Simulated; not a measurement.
# K2S with Br replacing S: a ladder of calculations

Cell of run 1: a supercell of K2S (antifluorite type, Fm-3m) built from a Materials Project structure (computed, not necessarily an observed phase), with all atoms left at the host's positions.

Space group Fm-3m (No. 225); a = 14.8278 Å.

```csv
site,Wyckoff,site symmetry,x,y,z
K1,32f,.3m,0.3750,0.3750,0.3750
K4,32f,.3m,0.8750,0.6250,0.6250
Br,4a,m-3m,0.0000,0.0000,0.0000
S18,24d,m.mm,0.2500,0.2500,0.0000
S24,4b,m-3m,0.5000,0.5000,0.5000
```

One atom of each set is listed; the run and its k-mesh use a cell of 24 atoms with edges of 10.48, 10.48, 10.48 Å.

Relaxed positions (PBE, cell held):

K1 (0.3772, 0.3772, 0.3772)
K4 (0.8678, 0.6322, 0.6322)
Br (0.0000, 0.0000, 0.0000)
S18 (0.2500, 0.2500, 0.0000)
S24 (0.5000, 0.5000, 0.5000)

All runs are DFT with the program (plane waves and PAW, scalar-relativistic unless spin–orbit coupling is named, Γ-centred meshes, Fermi–Dirac smearing where given) in this cell, at cell charge +1.

Run 1: PBE, atoms at the host's positions; 420 eV, 2×2×2 k-points, smearing 0.01 eV.
Run 2: PBE, atoms relaxed; 420 eV, 2×2×2 k-points, smearing 0.01 eV.
Run 3: r2SCAN, at the relaxed atoms; 500 eV, 2×2×2 k-points, smearing 0.01 eV.

```tsv
run	K1 V_zz (η)	K4 V_zz (η)	S18 V_zz (η)
1	-0.13 (0.00)	1.47 (0.00)	1.40 (0.28)
2	-0.29 (0.00)	2.29 (0.00)	-0.100 (0.05)
3	?	?	?
```

V_zz in 10²¹ V/m²; 3 of the 5 sets of like atoms are followed.

Q: Estimate the row of run 3.

A: K1: -0.30 (0.00); K4: 2.39 (0.00); S18: 0.058 (0.22). It lies nearest to run 2, from whose tensors on these sites it differs by 0.10 at most (largest principal value of the difference, on K4). Taken one at a time, the positions of the atoms (as given or relaxed) move the tensors on these sites by up to 1.35 (largest principal value of the change, on S18), the functional (r2SCAN with its higher cutoff) by 0.10 (K4). On some sites the largest principal value moves to another axis from run to run, and the sign of V_zz can flip with it. The defect's own atom has next to no gradient in any run.

The defect repeats with the cell of 24 atoms, so it feels its images: sites between two images don't show the values beside a lone defect, and zeros or small values of η there can come from the images' arrangement. A uniform background compensates the cell's charge. The relaxation keeps the site symmetry m-3m of the start, so the impurity can't leave its site; a start off the site could end lower. In run 1 the atoms aren't at the calculated equilibrium (largest force 0.54 eV/Å).

Time and hardware: 3 timed runs behind this (inputs of 24 atoms) took 14 to 38 s of wall time each, on one thread of Intel Xeon 6975P-C (Granite Rapids). Launch command: `dft run input.yaml --threads 1 --pin off --max-ram 3072MiB --backend cpu --events-out ev --progress --plain --runs-dir out`. The machines were shared with other jobs. The program was a development build.
